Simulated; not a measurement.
# Hg: equation of state, part 2 of 2

Aim: scale the cell of Hg up and down at fixed shape and fractional positions, and get the equilibrium volume and bulk modulus with LAPW, PAW and all-electron datasets made for the crystal.

DFT r²SCAN; a Materials Project cell. «Crystal datasets» are all-electron PAW datasets made for this crystal. Earlier steps stand in the parts before.

### Step 7. Volume × 1.02, LAPW

input.yaml

```yaml
crystal:
  lattice:
    - [2.1383872367, -2.690282234, 0.0]
    - [2.1383872367, 2.690282234, 0.0]
    - [-2.1291366962, 0.0, 2.9113531983]
  atoms:
    - { symbol: Hg, position: [0.0, 0.0, 0.0] }
kpoints:
  mp_grid: { grid: [14, 14, 14] }
scf:
  occupations: { method: fermi_dirac, width: 0.08 }
hamiltonian:
  xc: r2scan
  pseudopotentials: { kind: all_electron, lapw: { basis_error: 0.00025 } }
output:
  forces: true
  stress: true
  eigenvalues: true
```

The run is started by

```console
$ dft run input.yaml --threads 1 --pin off --max-ram 2048MiB --backend cpu --events-out ev --progress --plain --runs-dir out
```

Standard output (excerpt; [...] marks lines left out):

```text
LAPW: plane waves up to 7.067 Å⁻¹, error target 2.5e-4 eV per atom; small_component_spin mean_spin; Hg in spheres of 1.718 Å, 34 of its electrons in bands, Dirac shells []
[...]
Pseudopotentials: kind: all_electron
Pseudopotential: Hg, LAPW, valence charge 34, Koelling and Harmon's equation, gaussian nucleus
Functional definition: r2SCAN
[...]
Crystal: 1 atoms, lattice volume = 33.497 Å³
Basis set: ecut = 190.27090575823223 eV, 201 PW (Γ), exchange–correlation at level 3
Bands: 21, of which v1, the nominal top of the filled ones, is band 17 counted from 1 (16 counted from 0)
Symmetry: 4 space group operations
Space group: C2/m (ITA 12), of the structure as read, at distance tolerance 3.2e-5 Å
k-points: 744 of 2744
[...]
SCF iter   1: F=—  HF=-533892.635780 eV  |F-HF|=—  |Δ(HF+E_count)|=         —  Δρ=1.85e-3  dr2=1.00e-3  dr2_τ=3.38e-1  ethr=2.89e-6  ⟨swp⟩=4.0  Hψ=108739  notcnv=0
[...]
the basis was enlarged: its passes take 331.9 KiB over the memory plan, 1 of 1 planned eigensolver slots
[...]
SCF iter   6: F=-533892.638367 eV  HF=-533892.638367 eV  |F-HF|=9.66e-9  |Δ(HF+E_count)|=   6.74e-6  Δρ=2.24e-6  dr2=1.20e-9  dr2_τ=1.33e-8  ethr=6.47e-11  ⟨swp⟩=3.5  Hψ=51820  notcnv=0
[...]
SCF converged after 6 iterations
Free energy (F): -533892.638367 eV
[...]
E sigma→0 (E₀):  -533892.637074 eV
Entropy (-TS):   -0.002586 eV (-2.586 meV/atom)
Fermi energy:    11.252810 eV
[...]
--- Forces (eV/Å), atoms counted from 1 ---
  atom   1  Hg     0.00000000     0.00000000    -0.00000000
[...]
--- Stress (GPa, compression-positive) ---
       -1.758135      -0.000000      -0.006242
       -0.000000      -1.466074      -0.000000
       -0.006242      -0.000000      -2.001689
  P = ⅓ Tr σ = -1.7420 GPa (-17.420 kbar)
--- Band table (eV; the first three rows and the last of 744) ---
[... band rows left out ...]
[...]
```

Wall time 2.5 min (1 thread, shared host).

Result: pressure -1.74 GPa; no gap.

### Step 8. Volume × 1.02, PAW

input.yaml, as its differences from that of step 7:

```diff
@@ -13,3 +13,3 @@
   xc: r2scan
-  pseudopotentials: { kind: all_electron, lapw: { basis_error: 0.00025 } }
+  pseudopotentials: { kind: paw }
 output:
@@ -18 +18,2 @@
   eigenvalues: true
+  efg: { contact_densities: true }
```

The run is started by

```console
$ dft run input.yaml --threads 1 --pin off --max-ram 2048MiB --backend cpu --events-out ev --progress --plain --runs-dir out
```

Standard output (excerpt; [...] marks lines left out):

```text
Hg: output.efg is read without spin–orbit coupling, which moves field gradients at and beside such atoms by some per cent and up to a factor of two; PAW files take it under magnetization.noncollinear and magnetization.spin_orbit
[...]
[... 3 set-up lines as earlier in the session ...]
[...]
Crystal: 1 atoms, lattice volume = 33.497 Å³
Basis set: ecut = 500 eV, 873 PW (Γ), exchange–correlation on 108×108×108 points (64 copies of the dense FFT grid, shifted against one another)
Bands: 14, of which v1, the nominal top of the filled ones, is band 10 counted from 1 (9 counted from 0)
[... 2 set-up lines as earlier in the session ...]
k-points: 744 of 2744
[...]
SCF converged after 6 iterations
Free energy (F): -13827.774766 eV
[...]
E sigma→0 (E₀):  -13827.773469 eV
Entropy (-TS):   -0.002594 eV (-2.594 meV/atom)
Fermi energy:    9.037882 eV
[...]
--- Forces (eV/Å), atoms counted from 1 ---
  atom   1  Hg     0.00000000     0.00000000    -0.00000000
[...]
--- Stress (GPa, compression-positive) ---
       -1.767118      -0.000000      -0.006208
       -0.000000      -1.477089      -0.000000
       -0.006208      -0.000000      -2.007130
  P = ⅓ Tr σ = -1.7504 GPa (-17.504 kbar)
--- PAW observables at the nuclei: V_zz in 10²¹ V/m², potentials from the cell's mean, atoms counted from 1 ---
  atom   1  Hg V_zz =    +2.796427   η = 0.5841   by run symmetry: allowed
            electrostatic potential = -16789.761303 V   contact ρ = 14123709.506262 e/Å³
--- Band table (eV; the first three rows and the last of 744) ---
  k-point 0: bands = ["-107.6660", "-55.4958", "-55.4948", "-55.4936", "2.0619", "2.1272", "2.3423", "2.3600", "2.6582", "2.7737", "20.8223", "21.0146", "21.4085", "22.5676"]
[...]
```

It took 69 s on 1 thread, shared host.

In short: pressure -1.75 GPa; no gap; Vzz Hg 2.80 (η = 0.58) (10²¹ V/m²).

### Step 9. Volume × 1.04, LAPW

input.yaml

```yaml
crystal:
  lattice:
    - [2.1522732572, -2.7077520887, 0.0]
    - [2.1522732572, 2.7077520887, 0.0]
    - [-2.1429626466, 0.0, 2.9302586189]
  atoms:
    - { symbol: Hg, position: [0.0, 0.0, 0.0] }
kpoints:
  mp_grid: { grid: [14, 14, 14] }
scf:
  occupations: { method: fermi_dirac, width: 0.08 }
hamiltonian:
  xc: r2scan
  pseudopotentials: { kind: all_electron, lapw: { basis_error: 0.00025 } }
output:
  forces: true
  stress: true
  eigenvalues: true
```

The run is started by

```console
$ dft run input.yaml --threads 1 --pin off --max-ram 2048MiB --backend cpu --events-out ev --progress --plain --runs-dir out
```

Standard output (excerpt; [...] marks lines left out):

```text
LAPW: plane waves up to 7.013 Å⁻¹, error target 2.5e-4 eV per atom; small_component_spin mean_spin; Hg in spheres of 1.729 Å, 34 of its electrons in bands, Dirac shells []
[...]
[... 3 set-up lines as earlier in the session ...]
[...]
Crystal: 1 atoms, lattice volume = 34.154 Å³
Basis set: ecut = 187.37466668659854 eV, 201 PW (Γ), exchange–correlation at level 3
Bands: 21, of which v1, the nominal top of the filled ones, is band 17 counted from 1 (16 counted from 0)
[... 2 set-up lines as earlier in the session ...]
k-points: 744 of 2744
[...]
SCF iter   1: F=—  HF=-533892.628718 eV  |F-HF|=—  |Δ(HF+E_count)|=         —  Δρ=1.70e-3  dr2=8.77e-4  dr2_τ=3.26e-1  ethr=2.53e-6  ⟨swp⟩=4.1  Hψ=109160  notcnv=0
[...]
the basis was enlarged: its passes take 434.6 KiB over the memory plan, 1 of 1 planned eigensolver slots
[...]
SCF iter   6: F=-533892.631202 eV  HF=-533892.631202 eV  |F-HF|=6.40e-9  |Δ(HF+E_count)|=   6.82e-8  Δρ=1.87e-6  dr2=8.73e-10  dr2_τ=4.43e-9  ethr=3.24e-11  ⟨swp⟩=3.0  Hψ=48509  notcnv=0
[...]
SCF converged after 6 iterations
Free energy (F): -533892.631202 eV
[...]
E sigma→0 (E₀):  -533892.630047 eV
Entropy (-TS):   -0.002311 eV (-2.311 meV/atom)
Fermi energy:    10.954740 eV
[...]
--- Forces (eV/Å), atoms counted from 1 ---
  atom   1  Hg     0.00000000     0.00000000     0.00000000
[...]
--- Stress (GPa, compression-positive) ---
       -1.755744       0.000000      -0.006641
        0.000000      -1.479149       0.000000
       -0.006641       0.000000      -2.015158
  P = ⅓ Tr σ = -1.7500 GPa (-17.500 kbar)
--- Band table (eV; the first three rows and the last of 744) ---
[... band rows left out ...]
[...]
```

It took 2.4 min on 1 thread, shared host.

Result: pressure -1.75 GPa; no gap.

### Step 10. Volume × 1.04, PAW

input.yaml, as its differences from that of step 9:

```diff
@@ -13,3 +13,3 @@
   xc: r2scan
-  pseudopotentials: { kind: all_electron, lapw: { basis_error: 0.00025 } }
+  pseudopotentials: { kind: paw }
 output:
@@ -18 +18,2 @@
   eigenvalues: true
+  efg: { contact_densities: true }
```

The run is started by

```console
$ dft run input.yaml --threads 1 --pin off --max-ram 2048MiB --backend cpu --events-out ev --progress --plain --runs-dir out
```

Standard output (excerpt; [...] marks lines left out):

```text
Hg: output.efg is read without spin–orbit coupling, which moves field gradients at and beside such atoms by some per cent and up to a factor of two; PAW files take it under magnetization.noncollinear and magnetization.spin_orbit
[...]
[... 3 set-up lines as earlier in the session ...]
[...]
Crystal: 1 atoms, lattice volume = 34.154 Å³
Basis set: ecut = 500 eV, 893 PW (Γ), exchange–correlation on 108×108×108 points (64 copies of the dense FFT grid, shifted against one another)
Bands: 14, of which v1, the nominal top of the filled ones, is band 10 counted from 1 (9 counted from 0)
[... 2 set-up lines as earlier in the session ...]
k-points: 744 of 2744
[...]
SCF converged after 6 iterations
Free energy (F): -13827.767573 eV
[...]
E sigma→0 (E₀):  -13827.766414 eV
Entropy (-TS):   -0.002319 eV (-2.319 meV/atom)
Fermi energy:    8.782291 eV
[...]
--- Forces (eV/Å), atoms counted from 1 ---
  atom   1  Hg     0.00000000     0.00000000     0.00000000
[...]
--- Stress (GPa, compression-positive) ---
       -1.764207       0.000000      -0.006618
        0.000000      -1.488892       0.000000
       -0.006618       0.000000      -2.020411
  P = ⅓ Tr σ = -1.7578 GPa (-17.578 kbar)
--- PAW observables at the nuclei: V_zz in 10²¹ V/m², potentials from the cell's mean, atoms counted from 1 ---
  atom   1  Hg V_zz =    +2.686617   η = 0.5902   by run symmetry: allowed
            electrostatic potential = -16789.479266 V   contact ρ = 14123716.641267 e/Å³
--- Band table (eV; the first three rows and the last of 744) ---
  k-point 0: bands = ["-107.9052", "-55.7356", "-55.7346", "-55.7334", "1.9012", "1.9038", "2.1153", "2.1281", "2.4131", "2.5235", "20.3663", "20.5645", "20.9733", "22.2407"]
[...]
```

Wall time 69 s (1 thread, shared host).

This run gives: pressure -1.76 GPa; no gap; Vzz Hg 2.69 (η = 0.59) (10²¹ V/m²).

### Step 11. Volume × 1.04, crystal datasets

input.yaml, as its differences from that of step 10:

```diff
@@ -13,3 +13,3 @@
   xc: r2scan
-  pseudopotentials: { kind: paw }
+  pseudopotentials: { kind: all_electron, datasets: crystal }
 output:
```

The run is started by

```console
$ dft run input.yaml --threads 1 --pin off --max-ram 2048MiB --backend cpu --events-out ev --progress --plain --runs-dir out
```

Standard output (excerpt; [...] marks lines left out):

```text
[...]
Hg: output.efg is read without spin–orbit coupling, which moves field gradients at and beside such atoms by some per cent and up to a factor of two; PAW files take it under magnetization.noncollinear and magnetization.spin_orbit
[...]
[... 3 set-up lines as earlier in the session ...]
[...]
Crystal: 1 atoms, lattice volume = 34.154 Å³
Basis set: ecut = 260 eV, 329 PW (Γ), exchange–correlation on 75×75×81 points (27 copies of the dense FFT grid, shifted against one another)
Bands: 14, of which v1, the nominal top of the filled ones, is band 10 counted from 1 (9 counted from 0)
[... 2 set-up lines as earlier in the session ...]
k-points: 744 of 2744
[...]
In the spheres:  the bands' charges fall short by 3.4e-6 e at most (sound up to 1e-3)
Fermi energy:    10.954766 eV
[...]
  The terms above E_closure are by the made datasets' own strengths, without shells solved beside the bands.
--- Forces (eV/Å), atoms counted from 1 ---
  atom   1  Hg     0.00000000     0.00000000     0.00000000
[...]
--- Stress (GPa, compression-positive) ---
       -1.755774       0.000000      -0.006688
        0.000000      -1.478681       0.000000
       -0.006688       0.000000      -2.014844
  P = ⅓ Tr σ = -1.7498 GPa (-17.498 kbar)
--- PAW observables at the nuclei: V_zz in 10²¹ V/m², potentials from the cell's mean, atoms counted from 1 ---
  atom   1  Hg V_zz =    +2.671521   η = 0.5899   by run symmetry: allowed
            electrostatic potential = -16789.390001 V   contact ρ = 14091296.983820 e/Å³
--- Band table (eV; the first three rows and the last of 744) ---
  k-point 0: bands = ["-105.7157", "-53.5501", "-53.5491", "-53.5479", "4.0732", "4.0765", "4.2880", "4.3008", "4.5860", "4.6963", "22.5349", "22.7330"]
[...]
```

Run time: 2.6 min. Hardware: 1 thread, shared host.

Read from it: pressure -1.75 GPa; no gap; Vzz Hg 2.67 (η = 0.59) (10²¹ V/m²).

### Step 12. All volumes together

The rows at scale 1 come from earlier runs of the unscaled cell with the same settings.

| method | volume (Å³/atom) | F above the lowest (meV/atom) | pressure (GPa) | Vzz Hg (10²¹ V/m²) |
| --- | --- | --- | --- | --- |
| LAPW | 31.527 | 0.0 | -1.59 | – |
| LAPW | 32.184 | 6.7 | -1.67 | – |
| LAPW | 32.840 | 13.6 | -1.72 | – |
| LAPW | 33.497 | 20.7 | -1.74 | – |
| LAPW | 34.154 | 27.9 | -1.75 | – |
| PAW | 31.527 | 0.0 | -1.60 | 3.18 |
| PAW | 32.184 | 6.7 | -1.68 | 3.04 |
| PAW | 32.840 | 13.7 | -1.73 | 2.92 |
| PAW | 33.497 | 20.8 | -1.75 | 2.80 |
| PAW | 34.154 | 28.0 | -1.76 | 2.69 |
| crystal datasets | 31.527 | – | -1.59 | 3.17 |
| crystal datasets | 32.840 | – | -1.72 | 2.91 |
| crystal datasets | 34.154 | – | -1.75 | 2.67 |

### Step 13. What came out

What follows sums up all 2 parts.

| quantity | value |
| --- | --- |
| pressure at 31.53 Å³/atom (LAPW) | -1.59 GPa |
| pressure at 34.15 Å³/atom (LAPW) | -1.75 GPa |

What this shows: Over this range the mean stiffness −dP/dlnV is 2 GPa by LAPW; the pressure keeps one sign, so equilibrium lies outside the range. No thermal or zero-point expansion is included. Spin-orbit coupling is left out, though the cell holds Hg; in elements this heavy it can shift bands and gaps by tenths of an eV.
